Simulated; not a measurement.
Take a crystal in which S has been replaced by Te on all its sites, with the cell rescaled by a rough guess (in some cases also distorted within its space group) and nothing relaxed:

```
Hf Te
1.0
     4.02607    0.00000    0.00000
    -2.01304    3.48668    0.00000
     0.00000    0.00000    6.69846
Hf Te
1 2
Cartesian
  0.0000 0.0000 0.0000
  2.0130 1.1622 5.1173
  0.0000 2.3245 1.5812
```

Theory: DFT PBE, scalar-relativistic, plane waves, PAW.

Cutoff 420 eV; k points 12×12×6 on the computed 3-atom cell (Γ-centred); Gaussian smearing, width 0.10 eV; no spin polarisation.

What pressure does the cell carry?

The pressure is 5.9 GPa (positive in compression), so the cell would expand.

Is it a metal on this mesh?

Yes, a band crosses the Fermi level.

What is its energy against the elements in their standard states?

-0.738 eV/atom at this unrelaxed geometry, with the elements in the same functional.

Spin-orbit coupling is left out, which matters for the bands of heavy elements. The cell holds layers, and where no dispersion correction was added their binding is poorly described.

Closed-shell ions balance this formula, so the missing gap can be the error of a semilocal functional.

Time and hardware: 3 timed runs behind this (inputs of 2 to 3 atoms) took 10 to 29 s of wall time each, on one thread (processor not recorded). Of these: PBE single point, 29 s. Launch command of the longest: `dft run input.yaml --threads 1 --pin off --max-ram 1331MiB --backend cpu --events-out ev --progress --plain --runs-dir out`. The program was a development build.
